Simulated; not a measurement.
# KAs₄ClO₆: do the settings matter for the field gradients?

Cell: an entry of the Crystallography Open Database (COD), atoms as given.

```cif
data_KAs4ClO6
_symmetry_space_group_name_H-M 'P6/mmm'
_symmetry_Int_Tables_number 191
_cell_length_a 5.2255
_cell_length_b 5.2255
_cell_length_c 8.8479
_cell_angle_alpha 90.000
_cell_angle_beta 90.000
_cell_angle_gamma 120.000
loop_
_atom_site_label
_atom_site_type_symbol
_atom_site_symmetry_multiplicity
_atom_site_Wyckoff_symbol
_atom_site_fract_x
_atom_site_fract_y
_atom_site_fract_z
K K 1 a 0.0000 0.0000 0.0000
As As 4 h 0.3333 0.6667 0.2953
Cl Cl 1 b 0.0000 0.0000 0.5000
O O 6 i 0.5000 0.5000 0.1861
```

One atom of each set is listed.

Reference run. Method: Kohn–Sham DFT, PBE, plane waves and PAW, scalar-relativistic, 420 eV cutoff, Γ-centred 5×5×3 k-points, Fermi–Dirac smearing 0.02 eV.

Q: The input is changed as follows: `basis.ecutwfc`: not typed → 14.7 Ry; `scf.lower_state_search`: not typed → light. What happens to V_zz (10²¹ V/m²) and η?

A: 

| site | V_zz reference | η reference | V_zz changed | η changed |
| --- | --- | --- | --- | --- |
| K | 1.10 | 0.00 | 0.95 | 0.00 |
| As | -24.3 | 0.00 | -22.8 | 0.00 |
| Cl | -0.081 | 0.00 | -0.12 | 0.00 |
| O | 9.78 | 0.81 | 8.15 | 0.84 |

The largest change of V_zz is on O, from 9.78 to 8.15. In per cent, |V_zz| changes by -13 on K, -6 on As, -17 on O (all sites that start above 0.5). SCF iterations: 7 and 9. New warnings: cutoff below recommended. In the changed run the cutoff of 200 eV lies below the one recommended for these PAW files, so its values aren't converged ones.

On the reference run: The calculated pressure of 6 GPa (PBE) comes partly from the unrelaxed atoms: it is 3.4 GPa once they are relaxed in the same cell. The largest force is 1.3 eV/Å, so the atoms aren't at the calculated equilibrium and relaxing them would move these values.

Run times: 3 timed runs behind this (inputs of 12 atoms) took 4.4 to 21 s of wall time each, on one thread of Intel Xeon 6975P-C (Granite Rapids). Launch command: `dft run input.yaml --threads 1 --pin off --max-ram 2560MiB --backend cpu --events-out ev --progress --plain --runs-dir out`. The hosts were shared with other jobs. The program was a development build.
